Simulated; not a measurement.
# TaNi3 (I4/mmm): further runs, part 2 of 2

Earlier steps stand in the parts before.

## Step 3: Elastic constants, PBEsol, collinear spin, ferromagnetic start

Input file input.yaml:

```yaml
crystal:
  lattice:
    - [-1.8135, 1.8135, 3.7275]
    - [1.8135, -1.8135, 3.7275]
    - [1.8135, 1.8135, -3.7275]
  atoms:
    - { symbol: Ta, position: [0.0, 0.0, 0.0] }
    - { symbol: Ni, position: [0.5, 0.5, 0.0], spin: 1.0 }
    - { symbol: Ni, position: [0.25, 0.75, 0.5], spin: 1.0 }
    - { symbol: Ni, position: [0.75, 0.25, 0.5], spin: 1.0 }
hamiltonian:
  xc: pbesol
  pseudopotentials: { kind: paw }
magnetization:
  spin_polarized: true
kpoints:
  mp_grid: { grid: [10, 10, 10] }
scf:
  occupations: { method: fermi_dirac, width: 0.05 }
output:
  forces: true
  stress: true
elastic:
  mode: clamped_ion
  stencil: two_point
```

Potentials or basis: built-in PAW.

Launch:

```sh
dft run input.yaml --threads 2 --pin off --max-ram 5632MiB --backend cpu --events-out ev --progress --plain --runs-dir out
```

It took 2.2 min on 2 threads of Arm Neoverse V2, shared host; peak memory 1 GiB.

It converged, with:

```yaml
Free_energy: -27222.9487 eV
Pressure: -6.8 GPa
Band_gap_on_the_k_mesh: none (metal or under the smearing width)
Net_moment: 0.00 μB per cell
Absolute_moment: 0.00 μB per cell
Voigt_bulk_modulus: 215 GPa
```

Stress tensor (GPa, compression positive):
```
-7.00  0.00  0.00
 0.00 -7.00  0.00
 0.00  0.00 -6.34
```

Levels at points of the mesh, in eV from the Fermi level:
Spin up:
```csv
k point,band 29,band 30,band 31,band 32,band 33,band 34,band 35,band 36,band 37,band 38
"(0.00, 0.00, 0.00)",-1.47,-1.23,-0.90,-0.32,1.11,1.12,1.30,1.30,2.03,3.72
"(0.00, 0.00, -0.50)",-1.56,-1.28,-1.16,-0.71,-0.31,0.16,0.88,0.97,1.44,1.85
"(0.00, -0.50, 0.00)",-1.56,-1.42,-1.36,-0.92,-0.76,-0.46,0.31,1.93,2.37,2.86
"(-0.50, -0.50, -0.50)",-0.92,-0.92,-0.82,-0.77,-0.33,1.66,2.50,2.58,2.58,2.95
```
Spin down:
```csv
k point,band 30,band 31,band 32,band 33,band 34,band 35,band 36,band 37
"(0.00, 0.00, 0.00)",-1.23,-0.90,-0.32,1.11,1.12,1.30,1.30,2.03
"(0.00, 0.00, -0.50)",-1.28,-1.16,-0.71,-0.31,0.16,0.88,0.97,1.44
"(0.00, -0.50, 0.00)",-1.42,-1.36,-0.92,-0.76,-0.46,0.31,1.93,2.37
"(-0.50, -0.50, -0.50)",-0.92,-0.82,-0.77,-0.33,1.66,2.50,2.58,2.58
```

Elastic tensor in Voigt notation (GPa, ions clamped, in the Cartesian axes of the cell as first typed):
```
298 186 161   0   0   0
186 298 161   0   0   0
162 162 318   0   0   0
  0   0   0 125   0   0
  0   0   0   0 125   0
  0   0   0   0   0 126
```

Caveat: the cell is more than 3 GPa from zero pressure, which shifts response properties; elastic constants of metals need much finer meshes, so these are rough; the PAW data sets come from PBE, with cores solved anew for the run's functional, which leaves a small shift of forces and pressure. Spin-orbit coupling is left out, which matters for the levels of Ta.

## Step 4: Single point, LDA, collinear spin, ferromagnetic start, 11.52 Å³/atom (volume scaled by 0.94)

input.yaml: that of step 3 with these lines changed.

```diff
@@ -2,5 +2,5 @@
   lattice:
-    - [-1.8135, 1.8135, 3.7275]
-    - [1.8135, -1.8135, 3.7275]
-    - [1.8135, 1.8135, -3.7275]
+    - [-1.7764794082, 1.7764794082, 3.6514072202]
+    - [1.7764794082, -1.7764794082, 3.6514072202]
+    - [1.7764794082, 1.7764794082, -3.6514072202]
   atoms:
@@ -11,3 +11,3 @@
 hamiltonian:
-  xc: pbesol
+  xc: lda
   pseudopotentials: { kind: paw }
@@ -22,4 +22,2 @@
   stress: true
-elastic:
-  mode: clamped_ion
-  stencil: two_point
+  eigenvalues: true
```

Launch:

```sh
dft run input.yaml --threads 2 --pin off --max-ram 5632MiB --backend cpu --events-out ev --progress --plain --runs-dir out
```

Wall time 15 s (2 threads of Arm Neoverse V2, shared host); peak memory 0.59 GiB.

The run converged. Its results:

* Free energy: -27004.3883 eV
* Pressure: 0.9 GPa
* Band gap on the k mesh: none (metal or under the smearing width)
* Net moment: 0.00 μB per cell
* Absolute moment: 0.00 μB per cell

Caveat: the PAW data sets come from PBE, with cores solved anew for the run's functional, which leaves a small shift of forces and pressure; the starting moments weren't kept.

## Step 5: Single point, LDA, collinear spin, ferromagnetic start, 11.77 Å³/atom (volume scaled by 0.96)

input.yaml: that of step 4 with these lines changed.

```diff
@@ -2,5 +2,5 @@
   lattice:
-    - [-1.7764794082, 1.7764794082, 3.6514072202]
-    - [1.7764794082, -1.7764794082, 3.6514072202]
-    - [1.7764794082, 1.7764794082, -3.6514072202]
+    - [-1.7889902387, 1.7889902387, 3.6771222028]
+    - [1.7889902387, -1.7889902387, 3.6771222028]
+    - [1.7889902387, 1.7889902387, -3.6771222028]
   atoms:
```

Launch:

```sh
dft run input.yaml --threads 2 --pin off --max-ram 5632MiB --backend cpu --events-out ev --progress --plain --runs-dir out
```

Run time: 16 s. Hardware: 2 threads of Arm Neoverse V2, shared host; peak memory 0.6 GiB.

It converged, with:

```
Free energy            : -27004.3773 eV
Pressure               : -4.5 GPa
Band gap on the k mesh : none (metal or under the smearing width)
Net moment             : 0.00 μB per cell
Absolute moment        : 0.00 μB per cell
```

Caveat: the PAW data sets come from PBE, with cores solved anew for the run's functional, which leaves a small shift of forces and pressure; the starting moments weren't kept.

## Step 6: Single point, LDA, collinear spin, ferromagnetic start, 12.01 Å³/atom (volume scaled by 0.98)

input.yaml: that of step 5 with these lines changed.

```diff
@@ -2,5 +2,5 @@
   lattice:
-    - [-1.7889902387, 1.7889902387, 3.6771222028]
-    - [1.7889902387, -1.7889902387, 3.6771222028]
-    - [1.7889902387, 1.7889902387, -3.6771222028]
+    - [-1.8013284923, 1.8013284923, 3.7024824677]
+    - [1.8013284923, -1.8013284923, 3.7024824677]
+    - [1.8013284923, 1.8013284923, -3.7024824677]
   atoms:
```

Potentials or basis: built-in PAW.

Launch:

```sh
dft run input.yaml --threads 2 --pin off --max-ram 5632MiB --backend cpu --events-out ev --progress --plain --runs-dir out
```

It took 17 s on 2 threads of Arm Neoverse V2, shared host; peak memory 0.6 GiB.

The run converged. Its results:

* Free energy: -27004.3349 eV
* Pressure: -9.3 GPa
* Band gap on the k mesh: none (metal or under the smearing width)
* Net moment: 0.00 μB per cell
* Absolute moment: 0.00 μB per cell

Caveat: the PAW data sets come from PBE, with cores solved anew for the run's functional, which leaves a small shift of forces and pressure; the starting moments weren't kept.

## Step 7: Single point, LDA, collinear spin, ferromagnetic start, 12.26 Å³/atom

input.yaml: that of step 6 with these lines changed.

```diff
@@ -2,5 +2,5 @@
   lattice:
-    - [-1.8013284923, 1.8013284923, 3.7024824677]
-    - [1.8013284923, -1.8013284923, 3.7024824677]
-    - [1.8013284923, 1.8013284923, -3.7024824677]
+    - [-1.8135, 1.8135, 3.7275]
+    - [1.8135, -1.8135, 3.7275]
+    - [1.8135, 1.8135, -3.7275]
   atoms:
@@ -23 +23,5 @@
   eigenvalues: true
+  write_density: true
+  write_potential: true
+  elf: true
+  volumetric_format: npy
```

Launch:

```sh
dft run input.yaml --threads 2 --pin off --max-ram 5632MiB --backend cpu --events-out ev --progress --plain --runs-dir out
```

It took 21 s on 2 threads of Arm Neoverse V2, shared host; peak memory 0.61 GiB.

Results (log left out):

* Free energy: -27004.2647 eV
* Pressure: -13.6 GPa
* Band gap on the k mesh: none (metal or under the smearing width)
* Net moment: 0.00 μB per cell
* Absolute moment: 0.00 μB per cell

Caveat: the PAW data sets come from PBE, with cores solved anew for the run's functional, which leaves a small shift of forces and pressure; the starting moments weren't kept.

## Step 8: Single point, LDA, collinear spin, ferromagnetic start, 12.50 Å³/atom (volume scaled by 1.02)

input.yaml: that of step 7 with these lines changed.

```diff
@@ -2,5 +2,5 @@
   lattice:
-    - [-1.8135, 1.8135, 3.7275]
-    - [1.8135, -1.8135, 3.7275]
-    - [1.8135, 1.8135, -3.7275]
+    - [-1.8255102838, 1.8255102838, 3.7521861499]
+    - [1.8255102838, -1.8255102838, 3.7521861499]
+    - [1.8255102838, 1.8255102838, -3.7521861499]
   atoms:
@@ -23,5 +23 @@
   eigenvalues: true
-  write_density: true
-  write_potential: true
-  elf: true
-  volumetric_format: npy
```

Launch:

```sh
dft run input.yaml --threads 2 --pin off --max-ram 5632MiB --backend cpu --events-out ev --progress --plain --runs-dir out
```

Wall time 17 s (2 threads of Arm Neoverse V2, shared host); peak memory 0.61 GiB.

Results (log left out):

```yaml
Free_energy: -27004.1699 eV
Pressure: -17.4 GPa
Band_gap_on_the_k_mesh: none (metal or under the smearing width)
Net_moment: 0.00 μB per cell
Absolute_moment: 0.00 μB per cell
```

Caveat: the PAW data sets come from PBE, with cores solved anew for the run's functional, which leaves a small shift of forces and pressure; the starting moments weren't kept.

## Step 9: Single point, LDA, collinear spin, ferromagnetic start, 12.75 Å³/atom (volume scaled by 1.04)

input.yaml: that of step 8 with these lines changed.

```diff
@@ -2,5 +2,5 @@
   lattice:
-    - [-1.8255102838, 1.8255102838, 3.7521861499]
-    - [1.8255102838, -1.8255102838, 3.7521861499]
-    - [1.8255102838, 1.8255102838, -3.7521861499]
+    - [-1.8373645788, 1.8373645788, 3.7765516777]
+    - [1.8373645788, -1.8373645788, 3.7765516777]
+    - [1.8373645788, 1.8373645788, -3.7765516777]
   atoms:
@@ -23 +23,5 @@
   eigenvalues: true
+  write_density: true
+  write_potential: true
+  elf: true
+  volumetric_format: npy
```

Potentials or basis: built-in PAW.

Launch:

```sh
dft run input.yaml --threads 2 --pin off --max-ram 5632MiB --backend cpu --events-out ev --progress --plain --runs-dir out
```

Wall time 21 s (2 threads of Arm Neoverse V2, shared host); peak memory 0.61 GiB.

The run converged. Its results:

- Free energy: -27004.0531 eV
- Pressure: -20.7 GPa
- Band gap on the k mesh: none (metal or under the smearing width)
- Net moment: 0.00 μB per cell
- Absolute moment: 0.00 μB per cell

Caveat: the PAW data sets come from PBE, with cores solved anew for the run's functional, which leaves a small shift of forces and pressure; the starting moments weren't kept.

## Step 10: Single point, LDA, collinear spin, ferromagnetic start, 12.99 Å³/atom (volume scaled by 1.06)

input.yaml: that of step 9 with these lines changed.

```diff
@@ -2,5 +2,5 @@
   lattice:
-    - [-1.8373645788, 1.8373645788, 3.7765516777]
-    - [1.8373645788, -1.8373645788, 3.7765516777]
-    - [1.8373645788, 1.8373645788, -3.7765516777]
+    - [-1.8490678535, 1.8490678535, 3.8006067956]
+    - [1.8490678535, -1.8490678535, 3.8006067956]
+    - [1.8490678535, 1.8490678535, -3.8006067956]
   atoms:
@@ -23,5 +23 @@
   eigenvalues: true
-  write_density: true
-  write_potential: true
-  elf: true
-  volumetric_format: npy
```

Launch:

```sh
dft run input.yaml --threads 2 --pin off --max-ram 5632MiB --backend cpu --events-out ev --progress --plain --runs-dir out
```

Wall time 18 s (2 threads of Arm Neoverse V2, shared host); peak memory 0.62 GiB.

Results (log left out):

- Free energy: -27003.9168 eV
- Pressure: -23.7 GPa
- Band gap on the k mesh: none (metal or under the smearing width)
- Net moment: 0.00 μB per cell
- Absolute moment: 0.00 μB per cell

Caveat: the PAW data sets come from PBE, with cores solved anew for the run's functional, which leaves a small shift of forces and pressure; the starting moments weren't kept.

## Step 11: Equation of state, LDA, collinear spin, ferromagnetic start

This step only gathers the single runs of the series.

Results:

- Equilibrium volume: 11.56 Å³/atom (rough: see the caveat)
- Bulk modulus at fixed shape and positions: 266 GPa (rough)

Energy against volume, from the lowest point:
```
volume (Å³/atom)  energy (meV/atom)
          11.523               0.00
          11.769               2.77
          12.014              13.36
          12.259              30.90
          12.504              54.62
          12.749              83.81
          12.994             117.88
```

Caveat: the minimum lies near or beyond the end of the volumes run; the cell was scaled at fixed shape and fractional positions, which overstates the stiffness of a crystal with free parameters, most of all of layers and chains.

## Step 12: Overview

```tsv
task	level	atoms under strain	gap on the mesh (eV)	moment (μB)
phonons	PBEsol	-	none	0.00
elastic constants	PBEsol	clamped	none	0.00
equation of state	LDA	-	-	-
```

Alike in all rows: potentials or basis built-in PAW; spin collinear, ferromagnetic start; cell as given; k mesh 10 × 10 × 10; cutoff (eV) 420; smearing fermi-dirac 0.05 eV.

Caveats: the PAW data sets come from PBE, with cores solved anew for the run's functional, which leaves a small shift of forces and pressure (some runs); the cell is more than 3 GPa from zero pressure, which shifts response properties (some runs); elastic constants of metals need much finer meshes, so these are rough (some runs); the minimum lies near or beyond the end of the volumes run (some runs); the cell was scaled at fixed shape and fractional positions, which overstates the stiffness of a crystal with free parameters, most of all of layers and chains (some runs).

Total energies depend on the potentials used, so only differences within one code and one set of settings carry meaning.
